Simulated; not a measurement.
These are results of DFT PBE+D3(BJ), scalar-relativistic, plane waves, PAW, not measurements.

Structure of VS2:

```xyz
3
Lattice="3.1405 0.0000 0.0000 -1.5702 2.7197 0.0000 0.0000 0.0000 5.6055" Properties=species:S:1:pos:R:3 pbc="T T T"
V     0.0000    0.0000    0.0000
S     1.5702    0.9066    4.1390
S     0.0000    1.8132    1.4665
```

Cutoff 420 eV; k points 18×18×8 on the computed 3-atom cell (Γ-centred); Gaussian smearing, width 0.10 eV; no spin polarisation.

Levels along Γ–M–K–Γ–A–L–H–A | L–M | H–K, in eV from the Fermi level, sorted by energy at each point. Points in fractions of the primitive reciprocal vectors: Γ (0.000 0.000 0.000), M (0.500 0.000 0.000), K (0.333 0.333 0.000), A (0.000 0.000 0.500), L (0.500 0.000 0.500), H (0.333 0.333 0.500).
```csv
point,"k (1/Å, with 2π)",band 10,band 11,band 12,band 13,band 14,band 15,band 16
Γ,0.000,-0.37,-0.24,-0.14,-0.14,0.54,0.54,3.19
-,0.165,-0.63,-0.41,-0.33,-0.22,0.61,0.75,3.02
-,0.330,-1.65,-0.85,-0.42,-0.29,0.72,0.98,2.85
-,0.495,-2.75,-1.21,-0.93,-0.37,0.88,1.06,3.01
-,0.660,-2.77,-1.67,-1.44,-0.47,1.04,1.11,3.31
-,0.825,-2.86,-2.42,-1.53,-0.56,1.02,1.35,3.42
-,0.990,-3.04,-2.95,-1.55,-0.61,1.01,1.54,3.27
M,1.155,-3.43,-2.98,-1.56,-0.64,1.02,1.61,3.16
-,1.250,-3.46,-2.95,-1.86,-0.41,1.02,1.59,3.15
-,1.346,-3.53,-2.90,-2.42,-0.04,1.04,1.56,3.12
-,1.441,-3.58,-3.00,-2.88,0.29,1.07,1.51,2.80
-,1.536,-3.58,-3.33,-2.90,0.56,1.13,1.44,2.52
-,1.631,-3.52,-3.33,-2.98,0.76,1.21,1.37,2.33
-,1.727,-3.42,-3.29,-3.09,0.90,1.28,1.32,2.29
K,1.822,-3.31,-3.31,-3.18,0.94,1.30,1.30,2.41
-,2.013,-3.58,-3.40,-2.83,0.78,1.27,1.32,2.17
-,2.203,-3.70,-3.30,-2.30,0.39,1.24,1.38,2.15
-,2.394,-3.08,-2.87,-1.68,0.02,1.19,1.33,2.28
-,2.584,-2.67,-2.17,-1.01,-0.17,1.09,1.10,2.57
-,2.775,-1.80,-1.35,-0.47,-0.21,0.84,0.97,2.91
-,2.965,-0.70,-0.59,-0.30,-0.21,0.65,0.77,3.00
Γ,3.156,-0.37,-0.24,-0.14,-0.14,0.54,0.54,3.19
-,3.236,-0.73,-0.14,-0.14,0.05,0.52,0.52,3.21
-,3.316,-1.21,-0.14,-0.14,0.32,0.49,0.49,3.27
-,3.396,-1.74,-0.15,-0.15,0.44,0.44,0.53,3.35
-,3.476,-2.30,-0.15,-0.15,0.38,0.38,0.68,3.43
-,3.556,-2.84,-0.15,-0.15,0.34,0.34,0.77,3.51
-,3.636,-2.84,-0.16,-0.16,0.31,0.31,0.83,3.56
A,3.716,-2.83,-0.16,-0.16,0.29,0.29,0.85,3.58
-,3.881,-2.62,-0.71,-0.50,0.21,0.61,1.16,3.27
-,4.046,-2.33,-1.79,-0.93,0.09,0.98,1.48,2.65
-,4.211,-2.77,-2.20,-1.21,-0.11,1.19,1.55,2.37
-,4.376,-2.87,-2.24,-1.29,-0.40,1.22,1.45,2.64
-,4.541,-3.02,-2.19,-1.22,-0.69,1.14,1.47,2.91
-,4.706,-3.14,-1.89,-1.13,-0.96,1.05,1.55,2.91
L,4.871,-3.19,-1.66,-1.13,-1.09,1.02,1.59,2.92
-,4.967,-3.23,-1.70,-1.53,-0.77,1.03,1.58,2.84
-,5.062,-3.35,-2.01,-1.83,-0.48,1.04,1.53,2.70
-,5.157,-3.51,-2.50,-2.04,-0.23,1.05,1.44,2.61
-,5.253,-3.70,-2.88,-2.30,0.02,1.01,1.33,2.67
-,5.348,-3.88,-3.01,-2.55,0.28,0.93,1.20,2.85
-,5.443,-4.01,-2.97,-2.76,0.53,0.82,1.05,3.12
H,5.538,-4.06,-2.89,-2.89,0.72,0.72,0.95,3.39
-,5.729,-3.89,-2.89,-2.77,0.57,0.58,1.25,2.87
-,5.919,-3.46,-2.85,-2.58,0.43,0.53,1.43,2.50
-,6.110,-2.95,-2.74,-2.18,0.32,0.60,1.57,2.39
-,6.301,-2.43,-2.36,-1.89,0.22,0.83,1.72,2.55
-,6.491,-2.26,-1.89,-1.35,0.20,0.97,1.57,2.60
-,6.681,-2.57,-0.81,-0.64,0.22,0.66,1.22,3.19
A,6.872,-2.83,-0.16,-0.16,0.29,0.29,0.85,3.58
L,6.872,-3.19,-1.66,-1.13,-1.09,1.02,1.59,2.92
-,6.952,-3.18,-1.79,-1.11,-1.05,1.02,1.60,2.95
-,7.032,-3.15,-2.06,-1.18,-0.92,1.02,1.60,3.04
-,7.112,-3.12,-2.38,-1.27,-0.80,1.02,1.61,3.17
-,7.192,-3.07,-2.72,-1.37,-0.72,1.02,1.61,3.32
-,7.272,-3.04,-3.03,-1.47,-0.67,1.02,1.61,3.29
-,7.353,-3.31,-3.00,-1.53,-0.64,1.02,1.61,3.19
M,7.433,-3.43,-2.98,-1.56,-0.64,1.02,1.61,3.16
H,7.433,-4.06,-2.89,-2.89,0.72,0.72,0.95,3.39
-,7.513,-3.99,-2.91,-2.91,0.75,0.75,0.95,3.34
-,7.593,-3.82,-2.96,-2.96,0.81,0.81,0.95,3.21
-,7.673,-3.63,-3.05,-3.05,0.91,0.91,0.95,3.02
-,7.753,-3.45,-3.14,-3.14,0.95,1.03,1.03,2.81
-,7.833,-3.31,-3.23,-3.23,0.94,1.15,1.15,2.61
-,7.913,-3.29,-3.29,-3.21,0.94,1.26,1.26,2.46
K,7.993,-3.31,-3.31,-3.18,0.94,1.30,1.30,2.41
```

Spin polarisation was left out, and a magnetic state may lie lower.

Cost: 1 run of about 1 core-minutes, on Arm Neoverse V2 (shared hosts).